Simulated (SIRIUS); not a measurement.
Here is a SIRIUS 7.10.0 calculation.

File sirius.json:

```json
{
  "control": {
    "processing_unit": "cpu",
    "verbosity": 2,
    "num_bands_to_print": 16,
    "print_forces": true,
    "print_stress": true
  },
  "parameters": {
    "electronic_structure_method": "pseudopotential",
    "xc_functionals": ["XC_GGA_X_PBE_SOL", "XC_GGA_C_PBE_SOL"],
    "gk_cutoff": 9.1,
    "pw_cutoff": 18.2,
    "ngridk": [10, 10, 10],
    "shiftk": [0, 0, 0],
    "smearing": "fermi_dirac",
    "smearing_width": 0.0018374661,
    "num_bands": 16,
    "num_mag_dims": 0,
    "num_dft_iter": 100,
    "energy_tol": 1e-08,
    "density_tol": 1e-06
  },
  "iterative_solver": {
    "type": "davidson",
    "min_tolerance": 1e-09,
    "tolerance_scale": [0.1, 0.25]
  },
  "mixer": {
    "type": "anderson",
    "beta": 0.7,
    "max_history": 8
  },
  "settings": {
    "tol_ne": 1e-10,
    "pseudo_grid_cutoff": 6.5
  },
  "unit_cell": {
    "lattice_vectors": [
      [0.0, 4.222687511783, 4.222687511783],
      [4.222687511783, 0.0, 4.222687511783],
      [4.222687511783, 4.222687511783, 0.0]
    ],
    "atom_coordinate_units": "lattice",
    "atom_types": ["Nb", "C"],
    "atom_files": {
      "C": "C.json",
      "Nb": "Nb.json"
    },
    "atoms": {
      "Nb": [
        [0.0, 0.0, 0.0]
      ],
      "C": [
        [0.5, 0.5, 0.5]
      ]
    }
  }
}
```

Potentials or basis: PseudoDojo 0.4.1 PBEsol standard (scalar relativistic).

Launch:

```sh
$ upf_to_json C.upf
$ upf_to_json Nb.upf
$ OMP_NUM_THREADS=1 sirius.scf --input=sirius.json --output=out.json --task=0
```

Q: What does it give for the pressure?

A: -3.8 GPa.

Q: Estimate the band gap on the k mesh.

A: None (metal or under the smearing width).

The PBEsol single point behind this (2 atoms in its input) took 33 s (wall time) on one thread of Arm Neoverse V2. The host was shared with other jobs, which can slow a run.
